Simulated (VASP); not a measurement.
**NbB2: elastic constants with PBEsol**

Crystal: NbB2.

```
Nb B
1.0
     3.08600    0.00000    0.00000
    -1.54300    2.67255    0.00000
     0.00000    0.00000    3.30600
Nb B
1 2
Direct
  0.00000 0.00000 0.00000
  0.33333 0.66667 0.50000
  0.66667 0.33333 0.50000
```

| Item | Value |
| --- | --- |
| Program | VASP 6.6.1 |
| Task | elastic constants |
| Functional | PBEsol |
| Potentials or basis | VASP PAW PBE potentials, release 64 (Nb_sv, B) |
| Cutoff | 600 eV |
| k mesh | 11 × 11 × 9 |
| Occupations | gaussian, width 0.1 eV |
| Spin | no spin polarisation |
| Ions in elastic constants | relaxed |
| Further INCAR settings | ALGO = Normal; EDIFF = 1e-08; IBRION = 6; POTIM = 0.015; NSW = 1; ISIF = 3 |

- Voigt bulk modulus: 303 GPa
- Highest phonon frequency at Γ, LO-TO splitting left out: 824 cm⁻¹

Step by step:
```tsv
step	energy change (eV)	largest force (eV/Å)	pressure (GPa)	volume (Å³)
1	0.0000	0.0000	0.18	27.27
2	-0.0006	0.0000	-0.37	27.31
3	-0.0006	0.0000	-0.42	27.31
4	-0.0006	0.0000	0.51	27.22
5	-0.0007	0.0000	0.00	27.27
```

Phonon frequencies in cm⁻¹ (negative: imaginary):
| q point | frequencies |
| --- | --- |
| (0.000, 0.000, 0.000) | 0 0 0 440 440 496 568 824 824 |

Elastic tensor in Voigt notation (GPa, in the Cartesian axes of the cell as first typed):
```
628 117 193   0   0   0
117 628 193   0   0   0
193 193 471   0   0   0
  0   0   0 233   0   0
  0   0   0   0 233   0
  0   0   0   0   0 255
```

Clamped-ion elastic tensor (GPa):
```
628 117 193   0   0   0
117 628 193   0   0   0
193 193 471   0   0   0
  0   0   0 233   0   0
  0   0   0   0 233   0
  0   0   0   0   0 255
```

Run time: 32 min on 1 thread of AMD EPYC 7R43 64-Core Processor (Zen 3), with other jobs on the host, peak memory 0.33 GiB.

Caveat: the PAW data sets were made with another functional, which shifts forces and pressure a little.
